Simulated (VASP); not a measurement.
Runs of VASP 6.6.1 on HoN. Symmetry: Fm-3m, No. 225, cubic system. The conventional cell has a = 4.870 Å, b = 4.870 Å, c = 4.870 Å, α = 90.00°, β = 90.00°, γ = 90.00°. Ho (site symmetry m-3m) has 6 N at 2.44 Å as nearest neighbours. N (site symmetry m-3m) has 6 Ho at 2.44 Å as nearest neighbours. 

```csv
task,level,potentials or basis,spin,k mesh,smearing,grid for exact exchange (PRECFOCK),mesh quality,gap on the mesh (eV),pressure (GPa),moment (μB)
band structure,HSE03,"VASP PAW PBE potentials, release 64 (Ho_3, N), 4f in core","collinear, zero start",5 × 5 × 5,gaussian 0.05 eV,Fast,coarse,0.92,(b),0.00
single point,PBE,"VASP PAW PBE potentials, release 64 (Ho, N)","collinear, ferromagnetic start",9 × 9 × 9,gaussian 0.1 eV,-,not flagged,none,(a),4.00
single point,RPBE,"VASP PAW PBE potentials, release 64 (Ho_3, N), 4f in core","collinear, random start",9 × 9 × 9,gaussian 0.1 eV,-,not flagged,0.20,4.2,0.00
single point,LDA,"VASP PAW PBE potentials, release 64 (Ho, N)","collinear, ferromagnetic start",9 × 9 × 9,gaussian 0.1 eV,-,not flagged,none,-10.0,4.00
```

Alike in all rows: cell as given; cutoff (eV) 520.

**Question.** Fill in the values left out.

**Answer.** (a) 1.7; (b) -2.9.

Caveats: some runs use coarse meshes; the magnetic or orbital state may not be the lowest; spin-orbit coupling is left out, which moves the levels of the heavy elements; the PAW data sets were made with another functional, which shifts forces and pressure a little (some runs); the 4f electrons are frozen in the core as for a trivalent ion, so they carry no moment and show no levels (some runs); without U or exact exchange the f levels are misplaced, which can close gaps and shift moments and volumes (some runs); the mesh misses the band edges, which the band path finds closer together (some runs); ASE's xc='lda' writes no GGA tag, so the PBE potentials set the functional and the run is PBE (some runs).

A k mesh can miss the band edges, and the runs leave out spin-orbit coupling on Ho.

A gap of «none» marks a metal or a gap under the smearing width.

The runs don't all hold the same shells in valence.

Runs at the PBE level aren't shown here.

Wall-clock times with 2 atoms in the input: RPBE single point, 33 s; LDA single point (2 runs), 90 s to 1.9 min each; HSE03 band structure, 55 min. They ran on one MPI rank of Intel Xeon Platinum 8559C (Emerald Rapids). Launch command of the longest: `mpirun -np 1 vasp_std > vasp.out`. The times give a sense of scale, and aren't a controlled comparison. The hosts were shared with other jobs.
